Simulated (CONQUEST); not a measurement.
# CaSe under changes of volume

One of the cells (25.829 Å³/atom); the others are scaled copies at fixed shape and fractional positions:

```
CELL_PARAMETERS angstrom
4.18042 0.00000 0.00000
0.00000 4.18042 0.00000
0.00000 0.00000 5.91200
ATOMIC_POSITIONS crystal
Se 0.00000 0.00000 0.50000
Se 0.50000 0.50000 0.00000
Ca 0.00000 0.00000 0.00000
Ca 0.50000 0.50000 0.50000
```

```yaml
Program: CONQUEST 1.3
Functional: PBEsol
Potentials_or_basis: PseudoDojo NC PBEsol, DZP, grid of 40 × 40 × 60 points
k_mesh: 7 × 7 × 5
Occupations: fermi-dirac, width 0.05 eV
Spin: no spin polarisation
```

```tsv
volume (Å³/atom)	energy over the lowest point (meV/atom)	pressure (GPa)	gap on the mesh (eV)
24.796	?	?	?
25.313	0.00	0.1	1.87
25.829	1.88	-1.2	1.92
26.863	14.45	-2.5	2.01
27.379	24.01	-3.5	2.05
```

What does the run at 24.796 Å³/atom give?

Energy over the lowest point 1.91 meV/atom; pressure 1.0 GPa; gap on the mesh 1.81 eV.

Worked out: A Birch-Murnaghan fit of order 2 (a polynomial in V^(-2/3)) to the other rows has its minimum at 25.23 Å³/atom, just outside them, with B0 = V·E''(V) = 48 GPa. It gives 1.03 meV/atom at 24.796 Å³/atom, against the run's 1.91, and -dE/dV = 0.9 GPa, against 1.0. A straight line through the other rows of the gap, of slope 2.29 eV per unit of ln V, extrapolates to 1.82 eV, against the run's 1.81.

Energies are extrapolated to zero smearing.

Caveats: an odd mesh through Γ misses points on the zone boundary, where band edges often lie; the basis of atomic orbitals isn't converged, which shifts pressures, moduli and gaps; the run breaks the cell's symmetry a little. Spin-orbit coupling on Se is left out.

Cost: 5 timed runs behind this (PBEsol equation of state) needed 1.7 to 1.8 min of wall time each (median 1.8 min), on one thread of Intel Xeon Platinum 8259CL (Skylake/Cascade Lake). Launch command: `OMP_NUM_THREADS=1 Conquest`. The hosts were shared with other jobs, which can slow a run.
